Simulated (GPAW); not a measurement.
TiS2:

```
Ti S
1.0
     3.41200    0.00000    0.00000
    -1.70600    2.95488    0.00000
     0.00000    0.00000    5.69500
Ti S
1 2
Direct
  0.00000 0.00000 0.00000
  0.66667 0.33333 0.75000
  0.33333 0.66667 0.25000
```

Base run:

* Program: GPAW 26.7.0
* Functional: PBE
* Potentials or basis: GPAW PAW data sets (gpaw-data 1.2.1)
* Cutoff: 600 eV
* Basis: pw
* k mesh: 9 × 9 × 5
* Occupations: gaussian, width 0.019 eV
* Spin: no spin polarisation

Its results: band gap on the k mesh none (metal or under the smearing width); pressure 0.4 GPa; largest force 0.095 eV/Å.

Question: The run is repeated on the same cell with these changes: functional from PBE to r2SCAN; occupations from gaussian, width 0.019 eV to fermi-dirac, width 0.05 eV. What comes out?

Answer: Band gap on the k mesh 0.14 eV, indirect (least direct gap 0.62 eV); pressure -0.1 GPa; largest force 0.275 eV/Å.

Caveats: the PAW data sets were made with another functional, which shifts forces and pressure a little (some runs).

A k mesh can miss the band edges.

Wall-clock times with 3 atoms in the input: PBE single point, 44 s; r2SCAN band structure, 4.2 min. They ran on one thread of Arm Neoverse V1. The times give a sense of scale, and aren't a controlled comparison. The hosts were shared with other jobs, which can slow a run.
